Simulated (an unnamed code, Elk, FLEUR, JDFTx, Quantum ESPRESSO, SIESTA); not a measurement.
**PbF2: programs and potentials compared**

```
Pb F
1.0
     0.00000    2.96366    2.96366
     2.96366    0.00000    2.96366
     2.96366    2.96366    0.00000
Pb F
1 2
Direct
  0.00000 0.00000 0.00000
  0.75000 0.75000 0.75000
  0.25000 0.25000 0.25000
```

Alike in all runs: task band structure; functional LDA; k mesh 8 × 8 × 8; occupations fermi-dirac, width 0.05 eV; no spin polarisation; no spin-orbit coupling. LDA stands for any of its common fits. Pressure is positive in compression and, in plane waves, holds the error of the finite cutoff. Gaps are the smaller of the mesh's and the band path's.

| program and potentials | plane-wave cutoff (eV) | notes | band gap (eV) | pressure (GPa) |
| --- | --- | --- | --- | --- |
| Elk, all-electron APW+lo | - | - | 4.26 | - |
| unnamed code, all-electron LAPW, scalar-relativistic | - | - | 4.25 | -4.49 |
| FLEUR, all-electron, FLAPW | - | - | 4.26 | - |
| Quantum ESPRESSO, GBRV 1.5 LDA | 612 | - | 4.25 | -4.77 |
| SIESTA, files PseudoDojo sr-lda-0.4.1-standard, DZP (energy shift 0.003 Ry; two zetas on semicore shells) | - | atomic basis | 4.21 | -4.43 |
| JDFTx, PseudoDojo-SR-LDA-0.4.1-standard with smoothed tails | 1143 | - | ? | - |

**Question.** Estimate from the other rows what the run with JDFTx, PseudoDojo-SR-LDA-0.4.1-standard with smoothed tails gave.

**Answer.** Band gap 4.27 eV. The other rows, which needn't bracket it: band gap 4.21 to 4.26; pressure -4.77 to -4.43.

Run times (inputs of 3 atoms): LDA band structure in the unnamed code, 8.9 s on 2 threads. The hosts were shared, so the times are rough. The unnamed code was a development build. The version of Quantum ESPRESSO was 7.5.
